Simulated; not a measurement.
# Time and memory for BaMgF4

```yaml
crystal:
  lattice:
    - [2.0605, -7.24399, 0.0]
    - [2.0605, 7.24399, 0.0]
    - [0.0, 0.0, 5.81496]
  atoms:
    - { symbol: Ba, position: [0.14833, 0.85167, 0.9627] }
    - { symbol: Ba, position: [0.85167, 0.14833, 0.4627] }
    - { symbol: Mg, position: [0.58564, 0.41436, 0.5] }
    - { symbol: Mg, position: [0.41436, 0.58564, 0.0] }
    - { symbol: F, position: [0.69595, 0.30405, 0.695] }
    - { symbol: F, position: [0.30405, 0.69595, 0.195] }
    - { symbol: F, position: [0.66544, 0.33456, 0.2332] }
    - { symbol: F, position: [0.33456, 0.66544, 0.7332] }
    - { symbol: F, position: [0.52502, 0.47498, 0.81] }
    - { symbol: F, position: [0.47498, 0.52502, 0.31] }
    - { symbol: F, position: [0.0787, 0.9213, 0.5083] }
    - { symbol: F, position: [0.9213, 0.0787, 0.0083] }
kpoints:
  mp_grid: { grid: [5, 5, 4] }
scf:
  occupations: { method: fermi_dirac, width: 0.02 }
hamiltonian:
  xc: pbe
  pseudopotentials: { kind: paw }
output:
  forces: true
  stress: true
  populations: true
  efg:
    quadrupole_moments_barn: { Ba: 0.236, Mg: 0.1994 }
    contact_densities: true
relax:
  f_tol: 0.02
  max_steps: 60
```

```sh
dft run input.yaml --threads 1 --pin off --max-ram 3072MiB --backend cpu --events-out ev --progress --plain --runs-dir out
```

It runs on 1 thread of Arm Neoverse V2 (aarch64; 8 cores open to the job, memory cap 3.0 GiB, no GPU), a shared host with a load of 0.4 a core.

**Question.** Estimate the wall time and the peak memory.

**Answer.** About 90 s of wall time (90 s of CPU time) and 0.6 GiB. The run holds 96 valence electrons in 60 bands, about 3369 plane waves a k-point and 27 irreducible k-points, and took 26 SCF iterations, over 5 ionic steps. Times on a shared host vary by tens of per cent.
